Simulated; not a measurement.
What does this script print? It uses the DFT code, driven from Python.

Script `reaction_na3scf6.py`:
```python
# -*- coding: utf-8 -*-
"""Reaction energy of Na3ScF6 from NaF and ScF3, after relaxing cells and atoms."""

from collections import Counter
import logging
import sys

import dft as az
import numpy as np
from pymatgen.analysis.reaction_calculator import ComputedReaction
from pymatgen.entries.computed_entries import ComputedEntry

logging.basicConfig(stream=sys.stdout, format="%(levelname)s:%(name)s:%(message)s")
logger = logging.getLogger("calc")
logger.setLevel(logging.INFO)

PHASES = {
    "Na3ScF6 Fm-3m": (
        [[0.0, 4.215315, 4.215315], [4.215315, 0.0, 4.215315], [4.215315, 4.215315, 0.0]],
        [
            ("Na", [0.75, 0.75, 0.75]),
            ("Na", [0.25, 0.25, 0.25]),
            ("Na", [0.5, 0.5, 0.5]),
            ("Sc", [0.0, 0.0, 0.0]),
            ("F", [0.760996, 0.239004, 0.239004]),
            ("F", [0.239004, 0.239004, 0.760996]),
            ("F", [0.239004, 0.760996, 0.760996]),
            ("F", [0.239004, 0.760996, 0.239004]),
            ("F", [0.760996, 0.239004, 0.760996]),
            ("F", [0.760996, 0.760996, 0.239004]),
        ],
    ),
    "NaF Fm-3m": (
        [[0.0, 2.32, 2.32], [2.32, 0.0, 2.32], [2.32, 2.32, 0.0]],
        [
            ("Na", [0.0, 0.0, 0.0]),
            ("F", [0.5, 0.5, 0.5]),
        ],
    ),
    "ScF3 R32": (
        [[2.833416, 1.635874, 2.339264], [-2.833416, 1.635874, 2.339264], [0.0, -3.271747, 2.339264]],
        [
            ("Sc", [0.0, 0.0, 0.0]),
            ("F", [0.5, 0.275, 0.725]),
            ("F", [0.725, 0.5, 0.275]),
            ("F", [0.275, 0.725, 0.5]),
        ],
    ),
}


def build(vectors, sites):
    crystal = az.Crystal(lattice=az.Lattice.of(vectors))
    for symbol, position in sites:
        crystal = crystal.atom(symbol, position)
    return crystal


def ground_state(name, crystal):
    calc = (
        crystal.calculation()
        .basis(650)
        .functional("r2SCAN")
        .kpoints(spacing=0.44)
        .occupations("fixed")
        .stress()
    )
    calc = calc.relax(force_tolerance=0.03, cell=True)
    return calc.run(threads=1)


def counts(outcome):
    return Counter(site.symbol for site in outcome.lattice.sites)


def volume_per_atom(outcome):
    return abs(np.linalg.det(outcome.lattice.cell_ang)) / len(outcome.lattice.sites)

phases = {name: build(*cell) for name, cell in PHASES.items()}

done = {name: ground_state(name, crystal) for name, crystal in phases.items()}

entry = {name: ComputedEntry(dict(counts(o)), o.report["free_energy_ev"]) for name, o in done.items()}
reaction = ComputedReaction([entry["NaF Fm-3m"], entry["ScF3 R32"]], [entry["Na3ScF6 Fm-3m"]])
reaction.normalize_to(entry["Na3ScF6 Fm-3m"].composition.reduced_composition)
print(reaction)
print("energy per formula unit of the product:", round(reaction.calculated_reaction_energy, 4), "eV")
for name, o in done.items():
    logger.info(f"  {name:18s} {volume_per_atom(o):7.3f} A^3/atom")
```

```console
$ python reaction_na3scf6.py
3 NaF + ScF3 -> Na3ScF6
energy per formula unit of the product: 0.7162 eV
INFO:calc:  Na3ScF6 Fm-3m       14.247 A^3/atom
INFO:calc:  NaF Fm-3m           12.126 A^3/atom
INFO:calc:  ScF3 R32            16.362 A^3/atom
```

Reading the output:
- No spin polarisation was allowed.
- The cells come from databases of deposited and of computed structures, and not all need be stable phases.
- The reactants and the product are the structures named, not necessarily the lowest of each compound, so sign and change of volume hang on that choice. A semilocal functional's error on such energies is often 0.05 to 0.1 eV an atom, and 0.1 to 0.3 eV against gases such as O2 or F2.
- Wall time of the script: 120 s on 1 thread of Arm Neoverse V2, on a shared host, peak memory 1.1 GiB.

(A comment or docstring line of the script was reworded after the run, the code is as it ran; lines on the test bed's own set-up are left out of the output.)
